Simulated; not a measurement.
YOF: energy along a strain

YOF, P4/nmm, a = 3.860 Å, c = 5.500 Å. The structure is a Materials Project entry; whether it is the stable form wasn't checked. The program: PBE, PAW, 420 eV, Γ-centred 6×6×4 mesh on 6 atoms, Gaussian smearing 0.05 eV; no spin polarisation. Cell vectors (Å): 3.860 0.000 0.000; 0.000 3.860 0.000; 0.000 0.000 5.500. The cell is strained by x per cent times the pattern (0 1 0 0 0 0) in the order xx yy zz yz xz xy (engineering shears), with fractional coordinates held. y is the free energy over the start, V0 = 13.656 Å³/atom. Points with a strain past 8.5 % were computed too (3) and aren't used here.

```
x (%) y (meV/atom)
-7.50             ?
-5.00         28.97
-2.50          6.78
 0.00          0.00
 2.50          5.85
 5.00         21.95
 7.50         46.26
```

Problem. Fit y = c2 x² + c3 x³ to the other rows, get the stiffness along the pattern, and predict the missing energy.

Solution. Least squares on the rows shown. y = 1.0220 x² − 0.026836 x³. The clamped-ion stiffness p·C·p = 2 × 10.22 eV × 160.2 / 13.656 Å³ = 240 GPa, which is C22 in these axes. At x = -7.50 the fit asked for gives 68.81 meV/atom. The run gave 69.80 meV/atom, so the fit is 0.99 meV/atom too low, 1.4 % of the span of the series, against an rms of 0.13 meV/atom on the fitted rows. The row lies outside the fitted range. With a term in x⁴ added, a fit to the same known rows predicts 69.97 meV/atom, so most of the miss is curvature that the known rows already hold.

Cost: 10 runs of about 0.55 core-minutes in all, on Intel Xeon 6975P-C (Granite Rapids) (shared hosts).

Compressing YOF along the b axis costs more energy than stretching it by the same amount, at every strain magnitude reported here: 69.80 against 46.26 meV/atom at 7.5 %, the largest of these. This is the usual anharmonicity of a largely ionic solid. Closed-shell repulsion between Y and its O and F neighbours rises steeply as contacts shorten, whereas the attraction weakens more gradually on extension. The negative cubic coefficient captures this asymmetry, and the shortfall of the cubic fit under strong compression shows that higher-order anharmonicity already matters there.

The fourfold axis makes C11 equal to C22, so 240 GPa describes both in-plane axes. It is best read as an upper bound on the static relaxed-ion value. Stretching one in-plane axis makes the two pairs of Y neighbours around each anion inequivalent, so the anions can shift along c and relieve part of the bond strain. A single uniaxial pattern says nothing about stiffness along c or against shear, so neither elastic anisotropy nor mechanical stability follows from it.
